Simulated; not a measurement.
input.yaml

```yaml
crystal:
  lattice:
    - [-2.91573, 2.91573, 1.59064]
    - [2.91573, -2.91573, 1.59064]
    - [2.91573, 2.91573, -1.59064]
  atoms:
    - { symbol: Sn, position: [0.0, 0.0, 0.0] }
    - { symbol: Sn, position: [0.75, 0.25, 0.5] }
hamiltonian:
  xc: pbesol
  pseudopotentials:
    kind: paw
    paw:
      Sn: "pseudopotentials/Sn.paw"
basis:
  ecutwfc: 420
  fft_grid_basis: typed
kpoints:
  mp_grid: { grid: [11, 11, 8], shift: [0, 0, 0] }
magnetization:
  spin_polarized: false
scf:
  occupations: { method: fermi_dirac, width: 0.1 }
relax:
  max_steps: 60
  f_tol: 0.01
  cell: {}
```

and its output:

```
Warning: the record states the generating functional pbe (its physics header spells it `PBE`), which answers neither for hamiltonian.xc's functional nor for the pbesol family's — results may be inconsistent (PPs are generated against a specific XC)
Warning: crystal.symmetry: narrowed to the stabiliser of the k-point mesh — unitary ops 16 → 4; excluded 12 operations that carry a point of the 11×11×8 mesh (shift [0, 0, 0]) off the mesh (the run samples exactly the mesh kpoints.mp_grid names, as under crystal.symmetry.detect: false, and its converged state has the mesh's symmetry, not the crystal's; ε∞, the Born charges and the force constants of a linear response (`dielectric:` by the response, `phonons.method: dfpt`) are averaged over those of the crystal's operations that the state keeps within a tolerance, where `mesh_tensors`, `unaveraged_element` or `gamma_mean_max_change_ev_ang2` stands beside them; a row that `dielectric.field_direction` solves alone is averaged likewise, with nothing beside; a Γ-centred mesh of equal divisions is mapped onto itself by every operation and keeps the whole group, as does a half-shifted one under kpoints.further_shifts: images)
Engine: dft, aarch64-unknown-linux-gnu
Pseudopotentials: kind: paw
Pseudopotential: Sn, paw, valence charge 14, recommended cutoff 420 eV (normal) 
Functional definition: PBEsol
  exchange = pbesol_x
  correlation = pbesol_c
Crystal: 2 atoms, lattice volume = 54.091 Å³
Basis set: ecut = 420 eV, 1061 PW (Γ), exchange–correlation on 60×60×60 points (8 copies of the dense FFT grid, shifted against one another)
Bands: 18, of which v1, the nominal top of the filled ones, is band 14 counted from 1 (13 counted from 0)
Symmetry: 4 space group operations
k-points: 270 of 968
Non-local potential: Sn, projectors of the file, l = 0: 2, l = 1: 2, l = 2: 2, l = 3: 2
PAW form: soft (Blöchl's): semilocal exchange-correlation on the pseudo side does not see the compensation charge
PAW frozen core: Sn, regenerated for the run's functional, and the local potential with it (the file was generated under x = pbe(κ = 0.804, μ = 0.2195149727645171), c = pbe(β = 0.06672455060314922))
PAW one-centre angular grid: Sn, 590 points (default); XC on 64 Gauss nodes
Initial density: superposition of atomic densities (neutral atoms: chi_scale 0, normalization atom), corrected by the library's trained network
Initial wavefunctions: pseudopotential atomic-orbital guess
Functional: x = pbesol(κ = 0.804, μ = 0.12345679012345678), c = pbesol(β = 0.046)
SCF iter   1: F=—  HF=-11899.584928 eV  |F-HF|=—  |Δ(HF+E_count)|=         —  Δρ=2.53e-3  dr2=2.30e-3  ethr=1.77e-3  ⟨swp⟩=5.6  Hψ=24136  notcnv=0
SCF iter   2: F=—  HF=-11899.582071 eV  |F-HF|=—  |Δ(HF+E_count)|=   2.86e-3  Δρ=1.61e-3  dr2=9.57e-4  ethr=8.20e-6  ⟨swp⟩=2.3  Hψ=10102  notcnv=0
SCF iter   3: F=—  HF=-11899.581829 eV  |F-HF|=—  |Δ(HF+E_count)|=   2.42e-4  Δρ=7.45e-4  dr2=1.61e-4  ethr=3.42e-6  ⟨swp⟩=2.0  Hψ=8657  notcnv=0
SCF iter   4: F=—  HF=-11899.581704 eV  |F-HF|=—  |Δ(HF+E_count)|=   1.25e-4  Δρ=3.16e-4  dr2=3.95e-5  ethr=5.76e-7  ⟨swp⟩=2.0  Hψ=8657  notcnv=0
SCF iter   5: F=—  HF=-11899.581689 eV  |F-HF|=—  |Δ(HF+E_count)|=   1.48e-5  Δρ=1.90e-4  dr2=1.40e-5  ethr=1.41e-7  ⟨swp⟩=2.0  Hψ=7914  notcnv=0
SCF iter   6: F=—  HF=-11899.581683 eV  |F-HF|=—  |Δ(HF+E_count)|=   6.82e-6  Δρ=7.06e-5  dr2=1.80e-6  ethr=5.01e-8  ⟨swp⟩=2.2  Hψ=7721  notcnv=0
SCF iter   7: F=-11899.581681 eV  HF=-11899.581682 eV  |F-HF|=1.21e-7  |Δ(HF+E_count)|=   9.77e-7  Δρ=1.79e-5  dr2=9.67e-8  ethr=3.57e-10  ⟨swp⟩=3.8  Hψ=22397  notcnv=0
SCF 1 converged in 7 iterations: F = -11899.581681 eV  dr2 = 9.67e-8
relax step   1: F+E_penalty+E_count = -11899.58168145 eV  Δ(F+E_penalty+E_count) = +0.000e0 eV  max|allowed force component| = 4.851e-4 eV/Å  Δτ_max = 0.0000 Å  P = -0.238 GPa  Ω = 54.091 Å³  (7 SCF iters, dr2 threshold 1.00e-7 eV, accepted)
...
Initial wavefunctions: pseudopotential atomic-orbital guess (no wavefunctions were taken with the density)
iter 1 solved again at ethr=4.29e-7 eV; its pass at ethr=3.10e-3 eV (dr2=1.20e-4 eV) is discarded
SCF iter   1: F=—  HF=-11899.584255 eV  |F-HF|=—  |Δ(HF+E_count)|=         —  Δρ=1.35e-5  dr2=3.43e-8  ethr=4.29e-7  ⟨swp⟩=2.4  Hψ=35232  notcnv=0
eigensolver tolerance schedule: the retry pair's looser diagonalisation over-reported the residual by 3495.94 of it (diagonalisation noise at 0.94 of the residual, at the tolerance the schedule requests for it); recorded, not acted on — ethr = c·dr2/N_el stays at c = 1.0e-1
SCF iter   2: F=—  HF=-11899.584255 eV  |F-HF|=—  |Δ(HF+E_count)|=   1.96e-7  Δρ=7.66e-6  dr2=1.44e-8  ethr=1.23e-10  ⟨swp⟩=2.9  Hψ=9322  notcnv=0
SCF iter   3: F=—  HF=-11899.584255 eV  |F-HF|=—  |Δ(HF+E_count)|=   4.32e-9  Δρ=1.29e-6  dr2=9.22e-10  ethr=5.13e-11  ⟨swp⟩=2.5  Hψ=8654  notcnv=0
SCF iter   4: F=—  HF=-11899.584255 eV  |F-HF|=—  |Δ(HF+E_count)|=  4.55e-11  Δρ=8.70e-7  dr2=2.25e-10  ethr=3.29e-12  ⟨swp⟩=2.0  Hψ=8655  notcnv=0
SCF iter   5: F=-11899.584255 eV  HF=-11899.584255 eV  |F-HF|=1.09e-11  |Δ(HF+E_count)|=  2.33e-10  Δρ=2.31e-7  dr2=1.38e-11  ethr=1.00e-12  ⟨swp⟩=5.2  Hψ=23696  notcnv=0
SCF 4 converged in 5 iterations: F = -11899.584255 eV  dr2 = 1.38e-11
relax step   4: F+E_penalty+E_count = -11899.58425501 eV  Δ(F+E_penalty+E_count) = +4.236e-5 eV  max|allowed force component| = 1.120e-4 eV/Å  Δτ_max = 0.0000 Å  P = -0.039 GPa  Ω = 53.862 Å³  stress off target by 4.95e-2 GPa  SCF on the basis re-selected at this cell (its energy is not comparable with the rows above)  (5 SCF iters)
basis re-selected at this cell: Δ(F+E_penalty+E_count) = +4.236e-5 eV, ΔP = -0.001 GPa vs the last step (what re-selecting the basis moved, of the pressure what is left beyond the Pulay correction that the steps carried, after the strain that the cell walked since its last selection, with what the two solves' SCF thresholds leave and, on support functions, any second-order correction that the steps lacked; it is no measure of the basis error at this ecutwfc). This SCF's stress stands 4.95e-2 GPa from its target on what of the cell is left free (relax.cell.stress_tol is 5.00e-2 GPa) and its largest allowed force component is 1.12e-4 eV/Å (relax.f_tol is 1.00e-2 eV/Å): within both
SCF converged after 5 iterations
Free energy (F): -11899.584255 eV
Harris-Foulkes:  -11899.584255 eV  (|F-HF|=1.09e-11)
Internal energy: -11899.555908 eV  (E = F + TS)
E sigma→0 (E₀):  -11899.570082 eV
Entropy (-TS):   -0.028347 eV (-14.173 meV/atom)
Fermi energy:    10.663215 eV
--- Per-component energies (eV) ---
  E_band       = -163.912978
  E_kinetic    = 374.458925
  E_local      = -1693.001694  (includes V_loc(G=0)·N_el)
  E_nonlocal   = -61.137408
  E_hartree    = 1059.439886
  E_xc         = -758.977908
  E_vxc        = -194.435656  (∫ρ·V_xc dr)
  E_paw        = -8129.737144  (= ΣΔE_a)
  E_vpaw       = -708.676803  (= ΣTr[D̂ρ^β])
  E_aug_tail   = -0.000001  (compensation charges beyond the density's cutoff)
  E_ewald      = -2691.170244
  E_core_change = 0.569680  (= ΣΔE_core)
  E_smearing   = -0.028347  (= −TS)
  E_closure    = -0.000000  (closes the sum)
  Σ components = -11899.584255   (vs F -11899.584255, Δ=0.00e0)
--- Forces (eV/Å), atoms counted from 1 ---
  atom   1  Sn    -0.00011204     0.00011204    -0.00000000
  atom   2  Sn     0.00011204    -0.00011204     0.00000000
  max |Σ_I F_I| component: 0.00e0 eV/Å
--- Stress (GPa, compression-positive) ---
       -0.048104       0.001434       0.004424
        0.001434      -0.048104       0.004424
        0.004424       0.004424      -0.020650
  P = ⅓ Tr σ = -0.0390 GPa (-0.390 kbar)
--- Relaxed structure (3 steps of the walk, 3 accepted, 1 SCFs on fresh bases) ---
  F+E_penalty+E_count = -11899.58425501 eV   max|allowed force component| = 1.120e-4 eV/Å   (the final SCF, on the basis selected at the relaxed cell)
  cell:  # Å, volume = 53.8624 Å³
    - [-2.9261990260374184, 2.9274481368804266, 1.5722019738405242]
    - [2.9274481368804266, -2.9261990260374184, 1.5722019738405242]
    - [2.9256889509580044, 2.9256889509580044, -1.5699122854394503]
  atoms:
    - { symbol: Sn, position: [1.1739410387897953e-5, -1.1739410387897953e-5, 1.033662696117932e-37] }
    - { symbol: Sn, position: [0.7499882605896121, 0.2500117394103879, 0.5] }
```

Run time: the PBEsol relaxation behind this (2 atoms in its input) took 21 s of wall time on 4 threads (processor not recorded). The program was a development build.
